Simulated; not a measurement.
# CuO (P1): further runs, part 2 of 3

The steps go on from the part before.

### Step 4. Relaxation of cell and atoms, PBEsol+U

File input.yaml:

```yaml
crystal:
  lattice:
    - [2.34185, -1.7113, 0.0]
    - [-1.49182, -1.7113, -5.05787]
    - [2.34185, 5.1339, 0.0]
  atoms:
    - { symbol: Cu, position: [0.32132716, 0.95657656, 0.29054178] }
    - { symbol: Cu, position: [0.67867284, 0.04342344, 0.70945822] }
    - { symbol: Cu, position: [0.3225567, 0.52186451, 0.68364633] }
    - { symbol: Cu, position: [0.6774433, 0.47813549, 0.31635367] }
    - { symbol: O, position: [0.41767164, 0.70732048, 0.00989985] }
    - { symbol: O, position: [0.41392836, 0.79267952, 0.65850015] }
    - { symbol: O, position: [0.22493959, 0.34816805, 0.07342398] }
    - { symbol: O, position: [0.94346041, 0.15183195, 0.25817602] }
hamiltonian:
  xc: pbesol
  pseudopotentials: { kind: paw }
  hubbard: { sites: [{ species: Cu, l: d, u_eff: 4.5 }] }
kpoints:
  mp_grid: { grid: [9, 5, 5] }
scf:
  occupations: { method: fermi_dirac, width: 0.05 }
output:
  forces: true
  stress: true
  eigenvalues: true
relax:
  f_tol: 0.01
  max_steps: 40
  cell: { stress_tol: 0.05 }
```

Potentials or basis: built-in PAW.

Launch:

```sh
> dft run input.yaml --threads 4 --pin off --max-ram 11264MiB --backend cpu --events-out ev --progress --plain --runs-dir out
```

What it wrote:

```text
Warning: RAYON_NUM_THREADS=4 ignored (pool sized by the plan → 4); use --threads N
Cu: projections on atomic orbitals take those of the free atom [Ne] 3s2 3p6 3d10 4s1, of charge +0.00 (hamiltonian.pseudopotentials.projection_atoms); the dataset's partial waves leave at most 2.0e-6 of an orbital's norm unspanned inside its sphere
O: projections on atomic orbitals take those of the free atom [He] 2s2 2p4, of charge +0.00 (hamiltonian.pseudopotentials.projection_atoms); the dataset's partial waves leave at most 1.9e-8 of an orbital's norm unspanned inside its sphere
Engine: dft, aarch64-unknown-linux-gnu
Pseudopotentials: kind: paw
Pseudopotential: Cu, paw, valence charge 19, recommended cutoff 420 eV (normal), Cu.paw
Pseudopotential: O, paw, valence charge 6, recommended cutoff 420 eV (normal), O.paw
Functional definition: PBEsol
  exchange = pbesol_x
  correlation = pbesol_c
Crystal: 8 atoms, lattice volume = 81.080 Å³
Basis set: ecut = 420 eV, 1587 PW (Γ), exchange–correlation on 40×80×80 points (8 copies of the dense FFT grid, shifted against one another)
Bands: 60, of which v1, the nominal top of the filled ones, is band 50 counted from 1 (49 counted from 0)
Symmetry: 1 space group operations
Space group: P1 (ITA 1), of the structure as read, at distance tolerance 4.3e-5 Å
k-points: 113 of 225 (time reversal used)
Non-local potential: Cu, projectors of the file, l = 0: 3, l = 1: 2, l = 2: 3, l = 3: 1
Non-local potential: O, projectors of the file, l = 0: 2, l = 1: 2, l = 2: 1
PAW form: soft (Blöchl's): semilocal exchange-correlation on the pseudo side does not see the compensation charge
PAW frozen core: Cu, regenerated for the run's functional, and the local potential with it (the file was generated under x = pbe(κ = 0.804, μ = 0.2195149727645171), c = pbe(β = 0.06672455060314922))
PAW frozen core: O, regenerated for the run's functional, and the local potential with it (the file was generated under x = pbe(κ = 0.804, μ = 0.2195149727645171), c = pbe(β = 0.06672455060314922))
PAW one-centre angular grid: Cu, 590 points (default); XC on 64 Gauss nodes
PAW one-centre angular grid: O, 110 points (default); XC on 64 Gauss nodes
Initial density: superposition of atomic densities (chi_scale 0.1, normalization cell, long waves of neutral atoms under a Hubbard term (reshape's long-wave potential 0.33 eV rms, cloud 1.98 Å wide))
Initial wavefunctions: pseudopotential atomic-orbital guess
Functional: x = pbesol(κ = 0.804, μ = 0.12345679012345678), c = pbesol(β = 0.046)
SCF iter   1: F=—  HF=-28579.225131 eV  |F-HF|=—  |Δ(HF+E_count)|=         —  Δρ=1.19e-1  dr2=1.52e1  ethr=3.10e-3  ⟨swp⟩=5.9  Hψ=21537  notcnv=0  defer=1
preconditioner: auto → LDOS  [metal: Δε(μ)=0.003 eV  Ē_g=12.207 eV  σ=0.050 eV  W_gap=0.01  n_scr=34 (ndim 8)  ℏωp=34.0 eV  f_vac=0.012  D(μ)=3.97/eV (n_scr^D=38)  β→1.0]
SCF iter   2: F=—  HF=-28582.777752 eV  |F-HF|=—  |Δ(HF+E_count)|=    3.55e0  Δρ=3.07e-1  dr2=5.89e1  ethr=3.10e-3  ⟨swp⟩=3.3  Hψ=14993  notcnv=0  defer=326  recentre
SCF iter   3: F=—  HF=-28578.791730 eV  |F-HF|=—  |Δ(HF+E_count)|=    3.99e0  Δρ=9.19e-2  dr2=8.27e0  ethr=3.10e-3  ⟨swp⟩=3.0  Hψ=15467  notcnv=0  defer=283
SCF iter   4: F=—  HF=-28578.109930 eV  |F-HF|=—  |Δ(HF+E_count)|=   6.82e-1  Δρ=5.70e-2  dr2=2.98e0  ethr=3.10e-3  ⟨swp⟩=2.0  Hψ=8545  notcnv=0  defer=322
SCF iter   5: F=—  HF=-28577.818184 eV  |F-HF|=—  |Δ(HF+E_count)|=   2.92e-1  Δρ=2.53e-2  dr2=3.12e-1  ethr=2.98e-3  ⟨swp⟩=2.0  Hψ=7162  notcnv=0  defer=322
[... 610 lines left out ...]
Fermi energy:    9.869856 eV
--- Per-component energies (eV) ---
  E_band       = -1931.225579
  E_kinetic    = 1887.576831
  E_local      = -20772.750419  (includes V_loc(G=0)·N_el)
  E_nonlocal   = 1796.927459
  E_hartree    = 9021.962385
  E_xc         = -637.013152
  E_vxc        = -821.696058  (∫ρ·V_xc dr)
  E_hubbard    = 2.928516  (on-site DFT+U / exact-exchange correction)
  E_vhub       = -80.812928  (the Hubbard potential's part of the band-sum identity)
  E_paw        = -7138.213932  (= ΣΔE_a)
  E_vpaw       = -1984.405425  (= ΣTr[D̂ρ^β])
  E_aug_tail   = 0.010317  (compensation charges beyond the density's cutoff)
  E_ewald      = -12749.465096
  E_core_change = 0.965960  (= ΣΔE_core)
  E_smearing   = -0.034977  (= −TS)
  E_closure    = -0.000000  (closes the sum)
  Σ components = -28587.106107   (vs F -28587.106107, Δ=0.00e0)
--- Forces (eV/Å), atoms counted from 1 ---
  atom   1  Cu     0.00063681    -0.00033390    -0.00048440
  atom   2  Cu    -0.00094176    -0.00057399    -0.00092918
  atom   3  Cu     0.00015930    -0.00013092     0.00040295
  atom   4  Cu    -0.00016656    -0.00019578    -0.00047358
  atom   5  O     -0.00036262    -0.00075305     0.00173140
  atom   6  O     -0.00032183     0.00046545     0.00035162
  atom   7  O      0.00081163     0.00163940    -0.00060492
  atom   8  O      0.00018475    -0.00011660     0.00000642
  max |Σ_I F_I| component: 6.14e-7 eV/Å
--- Stress (GPa, compression-positive) ---
        0.024692       0.008385       0.023737
        0.008384      -0.029779       0.002572
        0.023736       0.002572       0.015298
  P = ⅓ Tr σ = 0.0034 GPa (0.034 kbar)
--- Band table (eV; the first three rows and the last of 113) ---
  k-point 0: bands = ["-101.3384", "-101.0206", "-100.9086", "-100.8544", "-58.9695", "-58.9431", "-58.7447", "-58.6953", "-58.5729", "-58.5581", "-58.5529", "-58.5375", "-58.4903", "-58.3597", "-58.3157", "-58.2653", "-13.3383", "-8.5965", "-8.3479", "-7.2514", "1.4471", "1.4804", "2.7382", "3.5184", "4.3905", "4.5541", "4.6369", "4.8801", "5.5479", "5.6828", "5.7099", "5.8877", "6.0675", "6.1661", "6.2082", "6.3077", "6.4232", "6.4687", "6.6231", "6.6542", "6.7070", "6.7624", "7.1354", "7.1882", "7.2784", "7.6247", "8.0848", "8.2213", "8.6842", "10.1677", "10.6905", "11.3123", "12.3170", "13.9957", "15.0829", "16.2702", "17.2168", "17.8767", "18.4289", "21.4034"]
  k-point 1: bands = ["-101.3383", "-101.0205", "-100.9085", "-100.8543", "-58.9695", "-58.9431", "-58.7448", "-58.6953", "-58.5729", "-58.5581", "-58.5529", "-58.5375", "-58.4903", "-58.3597", "-58.3157", "-58.2653", "-13.3336", "-8.6080", "-8.3377", "-7.2688", "1.2864", "1.6878", "2.9060", "3.5539", "4.3290", "4.5671", "4.6512", "4.8138", "5.4506", "5.5991", "5.7384", "5.8194", "5.9645", "6.1392", "6.2358", "6.2780", "6.3240", "6.4440", "6.5004", "6.6831", "6.7160", "6.8333", "6.9317", "7.2524", "7.4819", "7.8640", "8.0226", "8.2796", "8.8776", "10.1038", "10.6061", "11.5333", "12.3602", "13.7046", "14.6050", "16.3750", "17.3696", "18.3976", "18.8255", "20.3991"]
  k-point 2: bands = ["-101.3382", "-101.0204", "-100.9084", "-100.8542", "-58.9695", "-58.9431", "-58.7448", "-58.6953", "-58.5730", "-58.5581", "-58.5529", "-58.5375", "-58.4903", "-58.3598", "-58.3157", "-58.2653", "-13.3261", "-8.6249", "-8.3231", "-7.2965", "1.1860", "1.8729", "3.2664", "3.6179", "4.1989", "4.4359", "4.6863", "4.8030", "5.1904", "5.4402", "5.7715", "5.7935", "5.9604", "6.0977", "6.1882", "6.2037", "6.2555", "6.3078", "6.5089", "6.6673", "6.7080", "6.7619", "7.0315", "7.2877", "7.3556", "8.0401", "8.2908", "8.5145", "9.1051", "9.9905", "10.4501", "11.9795", "12.3184", "13.3920", "13.8986", "16.4066", "17.7017", "19.2850", "19.4514", "19.7320"]
  k-point 112: bands = ["-101.3376", "-101.0198", "-100.9077", "-100.8536", "-58.9777", "-58.9456", "-58.7440", "-58.6946", "-58.5732", "-58.5631", "-58.5574", "-58.5372", "-58.4995", "-58.3641", "-58.3203", "-58.2646", "-13.0548", "-8.2252", "-8.0053", "-7.0160", "1.5962", "1.8472", "2.0606", "3.6607", "3.7066", "4.1484", "4.3745", "4.7785", "4.9142", "5.1390", "5.5289", "5.7799", "5.8913", "6.0463", "6.2472", "6.2953", "6.4322", "6.5396", "6.6015", "6.6594", "6.7793", "6.9378", "7.1907", "7.6034", "7.7790", "8.0162", "8.4059", "8.6267", "9.0882", "9.4112", "9.7856", "12.6647", "12.9028", "14.5777", "14.7476", "15.8155", "16.4574", "18.1711", "19.0450", "20.5240"]
Occupation matrices written to <dir>
--- Relaxed structure (23 steps of the walk, 23 accepted, 4 SCFs on fresh bases) ---
  F+E_penalty+E_count = -28587.10610748 eV   max|allowed force component| = 1.731e-3 eV/Å   (the final SCF, on the basis selected at the relaxed cell)
  cell:  # Å, volume = 91.1460 Å³
    - [2.395667562371565, -1.6430947233365294, 0.4540163522075856]
    - [-2.5414104028120073, -1.6906267057989672, -5.134635624712251]
    - [2.995552963535217, 5.750204889179282, 0.06365504605950811]
  atoms:
    - { symbol: Cu, position: [0.097946387308331, 0.926456241314513, 0.16091126359752378] }
    - { symbol: Cu, position: [0.9003530501071239, 0.08793890674650014, 0.8341772075205496] }
    - { symbol: Cu, position: [0.11839359247275891, 0.40621909468757406, 0.6477612146489846] }
    - { symbol: Cu, position: [0.9087398504371113, 0.5915380084845828, 0.3608594075823184] }
    - { symbol: O, position: [0.36306912371379274, 0.6365341792204585, -0.007842560977622703] }
    - { symbol: O, position: [0.5594587666441801, 0.7247021362896319, 0.5913509355976325] }
    - { symbol: O, position: [0.2567778856471115, 0.4597234376165274, 0.09775385813253717] }
    - { symbol: O, position: [0.7952613436695909, 0.16688799564021123, 0.31502867389807615] }
```

Run time: 15 min. Hardware: 4 threads of Arm Neoverse V2, shared host; peak memory 0.98 GiB.

Results:

```yaml
Free_energy: -28587.1061 eV
Relaxed_volume: 11.39 Å³/atom
Relaxed_cell: a = 2.940 Å, b = 5.973 Å, c = 6.484 Å, α = 117.13°, β = 96.76°, γ = 108.74°
Space_group_after_relaxing_to_0.05_Å: P1 (No. 1)
Energy_gained_by_relaxing: 1159.3 meV/atom
Ionic_steps: 27
Pressure_after_relaxing: 0.0 GPa
Band_gap_on_the_k_mesh: none (metal or under the smearing width)
```

The path:
| step | energy change (eV) | largest force (eV/Å) | volume (Å³) |
| --- | --- | --- | --- |
| 1 | 0.0000 | 16.3818 | 81.08 |
| 2 | -3.3798 | 8.1981 | 85.62 |
| 3 | -6.1763 | 2.3240 | 87.08 |
| 4 | -6.9665 | 1.6777 | 87.23 |
| 5 | -7.8899 | 1.4509 | 86.99 |
| 6 | -8.2799 | 0.9111 | 89.64 |
| 7 | -8.5278 | 0.5305 | 89.86 |
| 8 | -8.7026 | 0.5163 | 89.19 |
| 9 | -8.8697 | 0.2692 | 87.76 |
| 10 | -8.9564 | 0.1534 | 87.24 |
| 11 | -8.9598 | 0.1070 | 87.27 |
| 12 | -8.9626 | 0.0343 | 87.33 |
| 13 | -8.9626 | 0.0124 | 87.40 |
| 14 | -8.9626 | 0.0030 | 87.41 |
| 15 | -9.1604 | 0.0356 | 87.41 |
| 16 | -9.2255 | 0.1088 | 89.43 |
| 17 | -9.2394 | 0.0733 | 90.61 |
| 18 | -9.2407 | 0.0227 | 90.79 |
| 19 | -9.2416 | 0.0060 | 90.70 |
| 20 | -9.2701 | 0.0087 | 90.70 |
| 21 | -9.2722 | 0.0115 | 90.99 |
| 22 | -9.2720 | 0.0037 | 91.09 |
| 23 | -9.2722 | 0.0136 | 91.07 |
| 24 | -9.2720 | 0.0007 | 91.10 |
| 25 | -9.2745 | 0.0015 | 91.10 |
| 26 | -9.2745 | 0.0019 | 91.15 |
| 27 | -9.2747 | 0.0019 | 91.15 |

Final structure:
```
CELL_PARAMETERS angstrom
2.39567 -1.64309 0.45402
-2.54141 -1.69063 -5.13464
2.99555 5.75020 0.06366
ATOMIC_POSITIONS crystal
Cu 0.09795 0.92646 0.16091
Cu 0.90035 0.08794 0.83418
Cu 0.11839 0.40622 0.64776
Cu 0.90874 0.59154 0.36086
O 0.36307 0.63653 0.99216
O 0.55946 0.72470 0.59135
O 0.25678 0.45972 0.09775
O 0.79526 0.16689 0.31503
```

Levels at points of the mesh, in eV from the Fermi level:
| k point | band 46 | band 47 | band 48 | band 49 | band 50 | band 51 | band 52 | band 53 | band 54 | band 55 |
| --- | --- | --- | --- | --- | --- | --- | --- | --- | --- | --- |
| (0.00, 0.00, 0.00) | -2.25 | -1.79 | -1.65 | -1.19 | 0.30 | 0.82 | 1.44 | 2.45 | 4.13 | 5.21 |

Eigenvalues of the final occupation matrices:
```csv
site,spin,trace,eigenvalues
site 1,1,4.78,0.82 0.97 0.99 0.99 1.00
site 2,1,4.85,0.89 0.99 0.99 1.00 1.00
site 3,1,4.84,0.88 0.99 0.99 0.99 1.00
site 4,1,4.79,0.83 0.97 0.99 0.99 1.00
```

Caveat: the electronic state changed during the relaxation; the plane-wave basis is chosen anew once the cell has moved, so the energies of steps on either side of that aren't comparable; the pressure holds a Pulay correction of +0.7 GPa for the finite cutoff; the volume moved by +12 % from the deposited cell, more than functionals usually miss; the run has no spin polarisation; U without spin polarisation on a metal has little footing; the PAW data sets come from PBE, with cores solved anew for the run's functional, which leaves a small shift of forces and pressure.

(Continued in part 3 of 3.)
